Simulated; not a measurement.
## Nb₃B₂: phonon heat capacity and phonon entropy against temperature

Results calculated with an electronic-structure code, not measured. Harmonic vibrational free energy, entropy and heat capacity at constant volume, per atom, from the force constants of a q mesh, imaginary modes left out; plane waves with PAW datasets, Gamma-centred k mesh.

Structure of every row (space group P4/mbm, No. 127):
```
Nb3B2
1.0
      6.2162     0.0000     0.0000
      0.0000     6.2162     0.0000
      0.0000     0.0000     3.3006
Nb B
6 4
Direct
  0.00000 0.00000 0.00000
  0.50000 0.50000 0.00000
  0.82165 0.32165 0.50000
  0.67835 0.82165 0.50000
  0.32165 0.17835 0.50000
  0.17835 0.67835 0.50000
  0.60531 0.10531 0.00000
  0.89469 0.60531 0.00000
  0.10531 0.39469 0.00000
  0.39469 0.89469 0.00000
```

Settings of every row: functional PBE; dispersion none; spin none; wave cutoff 420 eV; k mesh 6x6x12; occupations fermi dirac; smearing width 0.15 eV; pressure 0 GPa; phonon method linear response; q mesh 1x1x2.

Limits: coarse q mesh; metal sensitive to the k mesh; the cell comes from a prototype or a list of computed structures and needn't be the stable phase.

```csv
row,temperature (K),phonon heat capacity (kB/atom),phonon entropy (kB/atom),phonon free energy (meV/atom)
1,200,1.899,1.386,53.8
2,300,2.378,2.259,38
3,400,?,?,?
4,500,2.74,3.577,-13
5,600,2.814,4.084,-46
6,700,2.861,4.521,-83.1
7,800,2.893,4.906,-123.8
8,900,2.914,5.248,-167.6
9,1000,2.93,5.556,-214.1
```

Question: what phonon heat capacity and phonon entropy should row 3 give?

Worked fit of phonon heat capacity. At high temperature a harmonic heat capacity falls short of its limit by a term in 1/T², so take t = (100 K / T)². The shown rows have t = 0.25, 0.11111, 0.04, 0.02778, 0.02041, 0.01562, 0.01235, 0.01. Least squares give phonon heat capacity = 2.9908 − 6.4858 × t + 8.481 × t² kB/atom; a straight line predicts inner rows, each left out in turn, worse (root mean square 0.047 against 0.0086 kB/atom). The rows lie off it by 0.000, 0.003, -0.005, -0.003, -0.001, 0.001, 0.002, 0.003 (root mean square 0.0027 kB/atom), a smooth pattern that one more power would take up: the form is only approximate. The constant, 2.9908 kB/atom, is to be held against the harmonic limit of 3 k_B an atom. The withheld row has t = 0.0625, so the fit gives 2.9908 − 6.4858 × (0.0625) + 8.481 × (0.0625)² = 2.619 kB/atom.

The calculation gave 2.614 kB/atom. The fit lies 0.005 kB/atom (0.48 % of the column's range) above it; its largest miss of a shown row is 0.005 kB/atom.

Worked fit of phonon entropy. Entropy rises as the heat capacity times the change of ln T, so take t = ln(T / 300 K). The shown rows have t = -0.4055, 0, 0.5108, 0.6931, 0.8473, 0.9808, 1.0986, 1.204. Least squares give phonon entropy = 2.2869 + 2.37462 × t + 0.29314 × t² kB/atom; a straight line predicts inner rows, each left out in turn, worse (root mean square 0.071 against 0.02 kB/atom). The rows lie off it by 0.014, -0.028, 0.001, 0.010, 0.012, 0.008, -0.001, -0.015 (root mean square 0.014 kB/atom), a smooth pattern that one more power would take up: the form is only approximate. The slope at t = 0, 2.37 kB/atom, estimates the heat capacity at 300 K. The withheld row has t = 0.2877, so the fit gives 2.2869 + 2.37462 × (0.2877) + 0.29314 × (0.2877)² = 2.994 kB/atom.

The calculation gave 2.979 kB/atom. The fit lies 0.015 kB/atom (0.36 % of the column's range) above it; its largest miss of a shown row is 0.028 kB/atom.

The other values of row 3: phonon free energy 15.4 meV/atom.

Time and hardware: the PBE phonon run behind this took 20 min of wall time on one thread of Intel Xeon 6975P-C (Granite Rapids), with a peak memory of 2 GiB. Launch command: `dft run input.yaml --threads 1 --pin off --max-ram 2560MiB --backend cpu --events-out ev --progress --plain --runs-dir out`. The host was shared, so the time is rough. The program was a development build.
